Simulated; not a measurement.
# YS: convergence with k mesh

The system is YS.

```xyz
2
Lattice="0.0000 2.7437 2.7437 2.7437 0.0000 2.7437 2.7437 2.7437 0.0000" Properties=species:S:1:pos:R:3 pbc="T T T"
Y     2.7437    2.7437    2.7437
S     0.0000    0.0000    0.0000
```

| Item | Value |
| --- | --- |
| Program | unnamed code |
| Task | convergence study |
| Functional | PBE |
| Potentials or basis | built-in PAW |
| Cutoff | 420 eV (not typed: the program's choice for these potentials) |
| k mesh | 3 × 3 × 3 |
| Occupations | methfessel-paxton, width 0.1 eV |
| Spin | no spin polarisation |

These are the settings of the first run; the series varies k mesh, with any setting tied to it.

Hardware: 2 threads of Intel(R) Xeon(R) 6975P-C (Granite Rapids), on a shared host.

**Question.** The values tried are 3 × 3 × 3, 4 × 4 × 4, 5 × 5 × 5, 6 × 6 × 6, 8 × 8 × 8, 10 × 10 × 10, 12 × 12 × 12, 14 × 14 × 14, loosest first. From which on does the pressure stay within 0.1 GPa of the tightest run that finished?

**Answer.** From 5 × 5 × 5 on.

| k mesh | energy less the tightest run, at zero smearing (meV/atom) | pressure (GPa) | SCF cycles | CPU time (s) | peak memory (GiB) |
| --- | --- | --- | --- | --- | --- |
| 3 × 3 × 3 | 55.40 | 2.92 | 6 | 0.32 | 0.33 |
| 4 × 4 × 4 | -2.94 | 2.38 | 8 | 0.37 | 0.34 |
| 5 × 5 × 5 | -2.81 | 2.26 | 7 | 0.38 | 0.34 |
| 6 × 6 × 6 | -15.55 | 2.19 | 7 | 0.45 | 0.34 |
| 8 × 8 × 8 | 3.14 | 2.37 | 6 | 0.56 | 0.33 |
| 10 × 10 × 10 | 1.29 | 2.27 | 8 | 0.83 | 0.37 |
| 12 × 12 × 12 | -3.86 | 2.20 | 7 | 1.1 | 0.4 |
| 14 × 14 × 14 | 0.00 | 2.27 | 7 | 1.4 | 0.41 |

Not settled before the last step: the energy (to 1 meV/atom). Meshes of other sizes hit other points, so gaps and Fermi surfaces needn't settle smoothly. The tightest run that finished is the yardstick and may itself not be fully converged.
